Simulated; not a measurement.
LiMg:

```xyz
2
Lattice="3.4153 0.0000 0.0000 0.0000 3.4153 0.0000 0.0000 0.0000 3.4153" Properties=species:S:1:pos:R:3 pbc="T T T"
Mg    1.7077    1.7077    1.7077
Li    0.0000    0.0000    0.0000
```

The cell comes from a database or a generator and needn't be the stable form of this composition.

| Item | Value |
| --- | --- |
| Program | unnamed code |
| Task | single point |
| Functional | PBE |
| Potentials or basis | built-in PAW |
| Cutoff | 420 eV (not typed: the program's choice for these potentials) |
| k mesh | 8 × 8 × 8 |
| Occupations | fermi-dirac, width 0.05 eV |
| Spin | no spin polarisation |

On this cell: pressure 0.4 GPa; largest force zero by symmetry; band gap on the k mesh none (metal or under the smearing width).

The same run follows on a disturbed copy (atoms moved at random, drawn with an rms of 0.05 Å):

```
CELL_PARAMETERS angstrom
3.41533 0.00000 0.00000
0.00000 3.41533 0.00000
0.00000 0.00000 3.41533
ATOMIC_POSITIONS crystal
Mg 0.50482 0.51140 0.50285
Li 0.99339 0.00714 0.98560
```

What does the disturbed cell give?

The energy (extrapolated to zero smearing) moves by +2.7 meV/atom; pressure 0.4 GPa; largest force 0.152 eV/Å; band gap on the k mesh none (metal or under the smearing width).

Forces in eV/Å, atoms in the order of the input:
```
Mg  -0.082 -0.031 -0.124
Li   0.082  0.031  0.124
```

Cost: of two timed runs behind this (PBE single point; inputs of 2 atoms), the shorter needed 0.67 s of wall time and the longer 4.1 s, on 2 threads of Intel Xeon at 2.7 GHz. Launch command: `dft run input.yaml --threads 2 --pin off --max-ram 5120MiB --backend cpu --events-out ev --progress --plain --runs-dir out`. The hosts were shared, so the times are rough. The program was a development build.
